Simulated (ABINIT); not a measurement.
# Te2Pd (Merenskyite) (P-3m1) in ABINIT: a series of runs

Aim: see how the results for Te2Pd (Merenskyite) move with the level of theory and the settings. Levels: PBE, LDA. Tasks: single point.

Program: ABINIT 10.8.3 (patched build). These are calculated values, not measurements. Logs are shortened: lines on timing, memory, paths and dates and some standing lists are left out, and cuts for length are marked. The log counts tension as positive stress, the text compression.

### 1 Starting point

It takes space group P-3m1 (No. 164, trigonal). The conventional cell has a = 4.037 Å, b = 4.037 Å, c = 5.126 Å, α = 90.00°, β = 90.00°, γ = 120.00°. Te (site symmetry 3m) has 3 Pd at 2.66 Å as nearest neighbours. Around Pd (site symmetry -3m) lie 6 Te at 2.66 Å.

### 2 Single point, PBE

Input file run.abi:

```
# Pseudopotentials
pp_dirpath "./"
pseudos "Te.GGA_PBE-JTH.xml, Pd.GGA_PBE-JTH.xml"

# Structure
acell 4.0365 4.0365 5.1262 Angstrom
rprim
     1.0000000000     0.0000000000     0.0000000000
    -0.5000000000     0.8660254038     0.0000000000
     0.0000000000     0.0000000000     1.0000000000
ntypat 2
znucl 52 46
natom 3
typat 1 1 2
xred
     0.6666666667     0.3333333333     0.7500000000
     0.3333333333     0.6666666667     0.2500000000
     0.0000000000     0.0000000000     0.0000000000

# Plane-wave basis
ecut 625.861884 eV
pawecutdg 45.0

# k points
kptopt 1
ngkpt 10 10 6
nshiftk 1
shiftk 0.0 0.0 0.0

# Exchange and correlation
ixc 11

# Bands and occupations
nband 19
occopt 3
tsmear 0.05 eV

# SCF cycle
nstep 100
tolvrs 1.0e-9

# Output
iomode 3
prtwf 0
prtden 0
prteig 0
prtebands 0
enunit 2
```

Potentials or basis: JTH PAW PBE v2.0.

Command:

```sh
$ abinit run.abi > log 2>&1
```

run.abo:

```text
.Version 10.8.3 of ABINIT
 Symmetries : space group P-3 m 1 (#164); Bravais hP (primitive hexag.)
================================================================================
 Values of the parameters that define the memory need of the present run
     intxc =       0    ionmov =       0      iscf =      17    lmnmax =      18
     lnmax =       6     mgfft =      45  mpssoang =       3    mqgrid =    3001
     natom =       3  nloc_mem =       2    nspden =       1   nspinor =       1
    nsppol =       1      nsym =      12    n1xccc =       1    ntypat =       2
    occopt =       3   xclevel =       2
       mpw =        2584          nfft =       58320          nkpt =          72
 PAW method is used; the additional fine FFT grid is defined by:
   mgfftf=        60    nfftf =    138240
================================================================================
================================================================================

--------------------------------------------------------------------------------
------------- Echo of variables that govern the present computation ------------
--------------------------------------------------------------------------------
 -outvars: echo values of preprocessed input variables --------
            acell      7.6278795072E+00  7.6278795072E+00  9.6871140666E+00 Bohr
              amu      1.27600000E+02  1.06420000E+02
             ecut      2.30000000E+01 Hartree
           enunit           2
                       outvar_i_n : Printing only first  50 k-points.
              ixc          11
                       outvar_i_n : Printing only first  50 k-points.
         kptrlatt       10    0    0      0   10    0      0    0    6
          kptrlen      5.81226844E+01
            natom           3
            nband          19
            ngfft          36      36      45
          ngfftdg          48      48      60
             nkpt          72
            nstep         100
             nsym          12
           ntypat           2
                       prtocc : prtvol=0, do not print more k-points.
           occopt           3
        pawecutdg      4.50000000E+01 Hartree
         pawxcdev           0
           prtden           0
        prtebands           0
           prteig           0
            prtwf           0
            rprim      1.0000000000E+00  0.0000000000E+00  0.0000000000E+00
                      -5.0000000000E-01  8.6602540380E-01  0.0000000000E+00
                       0.0000000000E+00  0.0000000000E+00  1.0000000000E+00
          spgroup         164
           tolvrs      1.00000000E-09
           tsmear      1.83746611E-03 Hartree
            typat      1  1  2
           useylm           1
                       outvars : Printing only first  50 k-points.
           xangst      2.0182500000E+00  1.1652371808E+00  3.8446500000E+00
                      -9.6552508694E-17  2.3304743616E+00  1.2815500000E+00
                       0.0000000000E+00  0.0000000000E+00  0.0000000000E+00
            xcart      3.8139397536E+00  2.2019791435E+00  7.2653355500E+00
                      -1.8245779820E-16  4.4039582869E+00  2.4217785167E+00
                       0.0000000000E+00  0.0000000000E+00  0.0000000000E+00
             xred      6.6666666667E-01  3.3333333333E-01  7.5000000000E-01
                       3.3333333333E-01  6.6666666667E-01  2.5000000000E-01
                       0.0000000000E+00  0.0000000000E+00  0.0000000000E+00
            znucl       52.00000   46.00000

================================================================================

 chkinp: Checking input parameters for consistency.

================================================================================
== DATASET  1 ==================================================================

--- !DatasetInfo
iteration_state: {dtset: 1, }
dimensions: {natom: 3, nkpt: 72, mband: 19, nsppol: 1, nspinor: 1, nspden: 1, mpw: 2584, }
cutoff_energies: {ecut:  23.0, pawecutdg:  45.0, }
electrons: {nelect:   3.00000000E+01, charge:   0.00000000E+00, occopt:   3.00000000E+00, tsmear:   1.83746611E-03, }
meta: {optdriver: 0, ionmov: 0, optcell: 0, iscf: 17, paral_kgb: 0, }
...

 Exchange-correlation functional for the present dataset will be:
  GGA: Perdew-Burke-Ernzerhof functional - ixc=11
  J.P.Perdew, K.Burke, M.Ernzerhof, PRL 77, 3865 (1996)

 Real(R)+Recip(G) space primitive vectors, cartesian coordinates (Bohr,Bohr^-1):
 R(1)=  7.6278795  0.0000000  0.0000000  G(1)=  0.1310980  0.0756895  0.0000000
 R(2)= -3.8139398  6.6059374  0.0000000  G(2)=  0.0000000  0.1513790  0.0000000
[... 87 lines left out ...]
- [ -2.81811983E-04,   0.00000000E+00,   0.00000000E+00, ]
- [  0.00000000E+00,  -2.81811984E-04,   0.00000000E+00, ]
- [  0.00000000E+00,   0.00000000E+00,  -2.27624244E-04, ]
pressure_GPa:   7.7598E+00
xred      :
- [  6.6667E-01,   3.3333E-01,   7.5000E-01, Te]
- [  3.3333E-01,   6.6667E-01,   2.5000E-01, Te]
- [  0.0000E+00,   0.0000E+00,   0.0000E+00, Pd]
cartesian_forces: # hartree/bohr
- [  9.42024101E-29,  -3.26127693E-28,  -2.08042460E-02, ]
- [ -4.69977869E-29,   2.44526110E-28,   2.08042460E-02, ]
- [ -4.72046232E-29,   8.16015831E-29,  -1.15648232E-18, ]
force_length_stats: {min:   1.15648232E-18, max:   2.08042460E-02, mean:   1.38694974E-02, }
...

 Integrated electronic density in atomic spheres:
 ------------------------------------------------
 Atom  Sphere_radius  Integrated_density
    1        2.31107          3.09291857
    2        2.31107          3.09291857
    3        2.51165         17.06143803

================================================================================

 ----iterations are completed or convergence reached----

 Mean square residual over all n,k,spin=   15.124E-09; max=  60.834E-07
 reduced coordinates (array xred) for    3 atoms
       0.666666666667      0.333333333333      0.750000000000
       0.333333333333      0.666666666667      0.250000000000
       0.000000000000      0.000000000000      0.000000000000
 rms dE/dt=  9.5004E-02; max dE/dt=  2.0153E-01; dE/dt below (all hartree)
    1      -0.000000000000      0.000000000000      0.201533104491
    2       0.000000000000     -0.000000000000     -0.201533104491
    3       0.000000000000     -0.000000000000      0.000000000000

 cartesian coordinates (angstrom) at end:
    1      2.01825000000000     1.16523718081290     3.84465000000000
    2     -0.00000000000000     2.33047436162580     1.28155000000000
    3      0.00000000000000     0.00000000000000     0.00000000000000

 cartesian forces (hartree/bohr) at end:
    1      0.00000000000000    -0.00000000000000    -0.02080424604321
    2     -0.00000000000000     0.00000000000000     0.02080424604321
    3     -0.00000000000000     0.00000000000000    -0.00000000000000
 frms,max,avg= 9.8072156E-03 2.0804246E-02   0.000E+00  0.000E+00  0.000E+00 h/b

 cartesian forces (eV/Angstrom) at end:
    1      0.00000000000000    -0.00000000000000    -1.06979734455362
    2     -0.00000000000000     0.00000000000000     1.06979734455362
    3     -0.00000000000000     0.00000000000000    -0.00000000000000
 frms,max,avg= 5.0430730E-01 1.0697973E+00   0.000E+00  0.000E+00  0.000E+00 e/A
 length scales=  7.627879507227  7.627879507227  9.687114066628 bohr
              =  4.036500000000  4.036500000000  5.126200000000 angstroms
 Fermi (or HOMO) energy (hartree) =  -0.12297   Average Vxc (hartree)=  -0.38356
 Eigenvalues (hartree) for nkpt=  72  k points:
 kpt#   1, nband= 19, wtk=  0.00167, kpt=  0.0000  0.0000  0.0000 (reduced coord)
  -3.26078   -2.00367   -2.00367   -1.99821   -0.62745   -0.50192   -0.35217   -0.32383
  -0.32383   -0.25687   -0.25687   -0.20990   -0.13036   -0.13036   -0.09165   -0.09165
  -0.05827   -0.01130    0.07166
      occupation numbers for kpt#   1
   2.00000    2.00000    2.00000    2.00000    2.00000    2.00000    2.00000    2.00000
   2.00000    2.00000    2.00000    2.00000    1.96485    1.96485    0.00000    0.00000
   0.00000    0.00000    0.00000
 prteigrs : prtvol=0 or 1, do not print more k-points.

 Fermi (or HOMO) energy (eV) =  -3.34617   Average Vxc (eV)= -10.43711
 Eigenvalues (   eV  ) for nkpt=  72  k points:
 kpt#   1, nband= 19, wtk=  0.00167, kpt=  0.0000  0.0000  0.0000 (reduced coord)
 -88.73025  -54.52251  -54.52251  -54.37410  -17.07371  -13.65807   -9.58293   -8.81184
  -8.81184   -6.98979   -6.98979   -5.71160   -3.54734   -3.54734   -2.49404   -2.49404
  -1.58560   -0.30742    1.94992
 prteigrs : prtvol=0 or 1, do not print more k-points.

--- !EnergyTerms
iteration_state     : {dtset: 1, }
comment             : Components of total free energy in Hartree
kinetic             :  1.80268516092312E+01
hartree             :  3.98789984634364E+01
xc                  : -1.24768725677920E+01
Ewald energy        : -8.60764963074670E+01
psp_core            :  1.63399254018402E+01
local_psp           : -1.08973279273467E+02
PAW spherical_terms : -1.22080875984525E+01
internal            : -1.45488960272670E+02
'-kT*entropy'       : -4.38572687094521E-04
total_energy        : -1.45489398845358E+02
total_energy_eV     : -3.95896822667661E+03
...

--- !EnergyTermsDC
iteration_state     : {dtset: 1, }
comment             : '"Double-counting" decomposition of free energy'
band_energy         : -2.53529314730714E+01
Ewald energy        : -8.60764963074670E+01
psp_core            :  1.63399254018402E+01
xc_dc               : -4.13090817107437E+01
PAW spherical_terms : -9.09039022770800E+00
internal            : -1.45488974317150E+02
'-kT*entropy'       : -4.38572687094521E-04
total_energy_dc     : -1.45489412889837E+02
total_energy_dc_eV  : -3.95896860884636E+03
...

--- !EnergyTermsWithPAWCore
iteration_state     : {dtset: 1, }
comment             : 'Components of total free energy, including PAW core contributions'
Total energy        : -1.86352483160243E+04
Total energy DC     : -1.86352483300688E+04
Total energy (eV)   : -5.07090939717104E+05
Total energy DC (eV): -5.07090940099274E+05
...

 Cartesian components of stress tensor (hartree/bohr^3)
  sigma(1 1)= -2.81811983E-04  sigma(3 2)=  0.00000000E+00
  sigma(2 2)= -2.81811984E-04  sigma(3 1)=  0.00000000E+00
  sigma(3 3)= -2.27624244E-04  sigma(2 1)=  0.00000000E+00

-Cartesian components of stress tensor (GPa)         [Pressure=  7.7598E+00 GPa]
- sigma(1 1)= -8.29119479E+00  sigma(3 2)=  0.00000000E+00
- sigma(2 2)= -8.29119482E+00  sigma(3 1)=  0.00000000E+00
- sigma(3 3)= -6.69693647E+00  sigma(2 1)=  0.00000000E+00

== END DATASET(S) ==============================================================
================================================================================

 -outvars: echo values of variables after computation  --------
            acell      7.6278795072E+00  7.6278795072E+00  9.6871140666E+00 Bohr
           etotal     -1.4548941289E+02
            fcart      9.4202410088E-29 -3.2612769268E-28 -2.0804246043E-02
                      -4.6997786931E-29  2.4452610962E-28  2.0804246043E-02
                      -4.7204623157E-29  8.1601583058E-29 -1.1564823173E-18
            rprim      1.0000000000E+00  0.0000000000E+00  0.0000000000E+00
                      -5.0000000000E-01  8.6602540380E-01  0.0000000000E+00
                       0.0000000000E+00  0.0000000000E+00  1.0000000000E+00
           strten     -2.8181198292E-04 -2.8181198412E-04 -2.2762424393E-04
                       0.0000000000E+00  0.0000000000E+00  0.0000000000E+00
           xangst      2.0182500000E+00  1.1652371808E+00  3.8446500000E+00
                      -9.6552508694E-17  2.3304743616E+00  1.2815500000E+00
                       0.0000000000E+00  0.0000000000E+00  0.0000000000E+00
             xred      6.6666666667E-01  3.3333333333E-01  7.5000000000E-01
                       3.3333333333E-01  6.6666666667E-01  2.5000000000E-01
                       0.0000000000E+00  0.0000000000E+00  0.0000000000E+00
 Calculation completed.
```

Wall time 2.9 min (1 thread of Arm Neoverse V2, shared host); peak memory 0.23 GiB.

Results:

```
Free energy                                           : -3958.9686 eV
Pressure                                              : 7.8 GPa
Largest force                                         : 1.070 eV/Å
Band gap on the k mesh                                : none (metal or under the smearing width)
Valence electrons inside the program's atomic spheres : Te 3.09; Pd 17.06
```

Forces on the atoms (eV/Å):
```
Te   0.000  0.000 -1.070
Te   0.000  0.000  1.070
Pd   0.000  0.000  0.000
```

Caveat: the cell's inner coordinates are idealised or old, which leaves forces on the atoms. Spin-orbit coupling is left out, which matters for the levels of Te.

(Continued in part 2 of 2.)
